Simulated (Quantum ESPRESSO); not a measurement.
**SnAu (Yuanjiangite) under changes of volume**

One of the cells (22.210 Å³/atom); the others are scaled copies at fixed shape and fractional positions:

```
Au Sn
1.0
     4.31400    0.00000    0.00000
    -2.15700    3.73603    0.00000
     0.00000    0.00000    5.51200
Au Sn
2 2
Direct
  0.00000 0.00000 0.50000
  0.00000 0.00000 0.00000
  0.66667 0.33333 0.75000
  0.33333 0.66667 0.25000
```

```yaml
Program: Quantum ESPRESSO 7.5
Functional: PBEsol
Potentials_or_basis: GBRV 1.5 PBEsol
Cutoff: 925 eV
Density_cutoff: 7401 eV
k_mesh: 7 × 7 × 5
Occupations: fermi-dirac, width 0.05 eV
Spin: no spin polarisation
```

```tsv
volume (Å³/atom)	energy over the lowest point (meV/atom)	pressure (GPa)
20.877	38.44	8.2
21.321	19.46	5.5
21.765	7.37	3.2
22.210	?	?
22.654	0.00	-0.6
23.098	3.25	-2.1
23.542	10.38	-3.4
```

Question: What does the run at 22.210 Å³/atom give?

Answer: Energy over the lowest point 1.15 meV/atom; pressure 1.2 GPa.

Worked out: A Birch-Murnaghan fit of order 3 (a polynomial in V^(-2/3)) to the other rows has its minimum at 22.54 Å³/atom with B0 = V·E''(V) = 84 GPa and B' = 6.4 at fixed shape and positions, which overstates the stiffness. It gives 1.11 meV/atom at 22.210 Å³/atom, against the run's 1.15, and -dE/dV = 1.3 GPa, against 1.2.

Energies are extrapolated to zero smearing.

Run times: 7 timed runs behind this (PBEsol single point; inputs of 4 atoms) took 78 to 94 s of wall time each (median 85 s), on 2 MPI ranks of Intel Xeon Platinum 8175M (Skylake/Cascade Lake). Launch command: `OMP_NUM_THREADS=1 mpirun -n 2 pw.x -nk 2 -in pw.in > pw.out`. The hosts were shared with other jobs.
